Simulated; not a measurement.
## ⁷Li fingerprints of the forms of LiH2N

The numbers come from a DFT calculation (PBE, plane waves and PAW, scalar-relativistic, 420 eV cutoff). Q(⁷Li) = -40.10 mb, I = 3/2. The cells come from the COD and the Materials Project (computed, not necessarily observed phases), with the atoms relaxed (PBE, cell held). Spin–orbit coupling is left out.

**Question.** Rank the structures by their largest ⁷Li |C_Q|, smallest first.
A. Fddd, 16 atoms in the cell run; Li site: 4 N at 2.05–2.23 Å; also 2 Li at 2.44 Å
B. I-4, 16 atoms in the cell run; Li sites: (1) 4 N at 2.06 Å. (2) 4 N at 2.21 Å. (3) 4 N at 2.06–2.22 Å.

**Answer.** A (0.111 MHz), B (0.154 MHz).

Cost: of two timed runs behind this, the shorter took 48 s of wall time and the longer 55 s, on one thread of Arm Neoverse V2 or Intel Xeon 6975P-C (Granite Rapids). Shared hosts; development build.
